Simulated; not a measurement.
W: settings compared

Input:

```yaml
crystal:
  lattice:
    - [-1.62286987, 1.62286987, 1.62286987]
    - [1.62286987, -1.62286987, 1.62286987]
    - [1.62286987, 1.62286987, -1.62286987]
  atoms:
    - { symbol: W, position: [0.0, 0.0, 0.0] }
  symmetry: { tolerance: 0.0003 }
kpoints:
  mp_grid: { grid: [8, 8, 8], shift: [0, 0, 0] }
magnetization:
  spin_polarized: false
scf:
  occupations: { method: fermi_dirac }
hamiltonian:
  pseudopotentials: { kind: paw }
  xc: r2scan
basis:
  ecutwfc: 500
output:
  forces: true
  stress: true
  eigenvalues: true
```

Launch command:

```bash
dft run input.yaml --threads 1 --pin off --max-ram 2560MiB --backend cpu --events-out ev --progress --plain --runs-dir out
```

Origin of the cell: a database entry, scaled a little.

The smearing width isn't typed, so it takes its default of 0.1 eV.

Output of this run (shortened):

```
Pseudopotentials: kind: paw
Pseudopotential: W, paw, valence charge 14, recommended cutoff 500 eV (meta_gga), W.paw
Functional definition: r2SCAN
  exchange = r2scan_x(k0 = k0, k1 = k1, a1 = a1)
  correlation = r2scan_c
Crystal: 1 atoms, lattice volume = 17.097 Å³
Basis set: ecut = 500 eV, 429 PW (Γ), exchange–correlation on 96×96×96 points (64 copies of the dense FFT grid, shifted against one another)
Bands: 11, of which v1, the nominal top of the filled ones, is band 7 counted from 1 (6 counted from 0)
Symmetry: 48 space group operations
Space group: Im-3m (ITA 229), of the structure as read, at distance tolerance 7.7e-4 Å
k-points: 29 of 512
[… 3 lines left out …]
Initial density: superposition of atomic densities (neutral atoms: chi_scale 0, normalization atom), corrected by the library's trained network
Functional: x = r2scan, c = r2scan; τ floored in thin density (d = 2e-4 eV/Å³)
SCF iter   1: F=—  HF=-10397.215048 eV  Δρ=7.09e-3  dr2=2.65e-3  dr2_τ=4.33e-2
SCF iter   2: F=—  HF=-10397.227404 eV  Δρ=4.12e-3  dr2=6.55e-4  dr2_τ=1.21e-4
SCF iter   3: F=—  HF=-10397.228169 eV  Δρ=7.18e-4  dr2=2.56e-5  dr2_τ=1.67e-5
SCF iter   4: F=—  HF=-10397.228184 eV  Δρ=7.74e-5  dr2=2.31e-7  dr2_τ=2.28e-7
SCF iter   5: F=-10397.228184 eV  HF=-10397.228184 eV  Δρ=1.11e-5  dr2=3.80e-9  dr2_τ=4.24e-9
SCF iter   6: F=-10397.228184 eV  HF=-10397.228184 eV  Δρ=9.21e-7  dr2=5.05e-11  dr2_τ=1.38e-10
SCF 1 converged in 6 iterations: F = -10397.228184 eV  dr2 = 5.05e-11
SCF converged after 6 iterations
Free energy (F): -10397.228184 eV
Harris-Foulkes:  -10397.228184 eV  (|F-HF|=3.82e-11)
Internal energy: -10397.222037 eV  (E = F + TS)
E sigma→0 (E₀):  -10397.225110 eV
Entropy (-TS):   -0.006147 eV (-6.147 meV/atom)
Fermi energy:    20.437639 eV
--- Per-component energies (eV) ---
  E_band       = -121.300562
  E_kinetic    = 447.252887
  E_local      = -651.748709  (includes V_loc(G=0)·N_el)
  E_nonlocal   = 0.734955
  E_hartree    = 230.092397
  E_xc         = -247.883119
  E_vxc        = -258.193802  (∫ρ·V_xc dr)
  E_paw        = -8592.836118  (= ΣΔE_a)
  E_vpaw       = -132.834424  (= ΣTr[D̂ρ^β])
  E_aug_tail   = -0.000046  (compensation charges beyond the density's cutoff)
  E_vtau       = 13.303894  (kinetic-family band-sum trace: ∫τ·v_τ [+ j·A + Jᵃ·Aᵃ] dr)
  E_ewald      = -1582.246334
  E_core_change = -0.587949  (= ΣΔE_core)
  E_smearing   = -0.006147  (= −TS)
  Σ components = -10397.228184   (vs F -10397.228184, Δ=0.00e0)
--- Forces (eV/Å), atoms counted from 1 ---
  atom   1  W     -0.000000    -0.000000    -0.000000
  max |Σ_I F_I| component: 0.0 eV/Å
--- Stress (GPa, compression-positive) ---
      -19.793059       0.000000       0.000000
        0.000000     -19.793059       0.000000
        0.000000      -0.000000     -19.793059
  P = ⅓ Tr σ = -19.7931 GPa (-197.931 kbar)
```

The same input was run again with these changes:

1. `kpoints.mp_grid.grid` [8, 8, 8] → [3, 3, 3]
2. `hamiltonian.pseudopotentials` { kind: paw } → { kind: nc, accuracy: standard }; `scf.occupations.method` fermi_dirac → cold; `scf.occupations.width` default → 0.005
3. `hamiltonian.hubbard` default → { sites: [{ species: W, l: d, u_eff: 3.0 }], double_counting: fll }
4. `crystal.lattice` scaled; `scf.max_iter` default → 75

```tsv
run	end	SCF iterations	P (GPa)	max force component (eV/Å)	moment (μB)	ΔE(σ→0) (meV/atom)
base	converged	6	-19.79	0.000	–	0
1	converged	6	-13.67	0.000	–	362.53
2	converged	6	-20.91	0.000	–	–
3	converged	7	-16.76	0.000	–	–
4	converged	7	26946.98	0.000	–	–
```

Energies are compared only where functional, datasets, charge and starting cell are the same.

Not properties of the system: run 1 (too coarse or loose: `kpoints.mp_grid.grid` = [3, 3, 3]), run 4 (a lattice far too small).

Caveats of the base run: no moments, though an odd count or open d shells may carry them; no spin-orbit coupling, though heavy elements are present; the k mesh is coarse if the cell is a metal.

Run 2: the cutoff lies below the datasets' advice; the norm-conserving files were made for PBE, not for this functional.

The base run ran for 1.9 s on 1 thread of Arm Neoverse V1, on a shared host, peak memory 0.24 GiB, from the program's own first density.
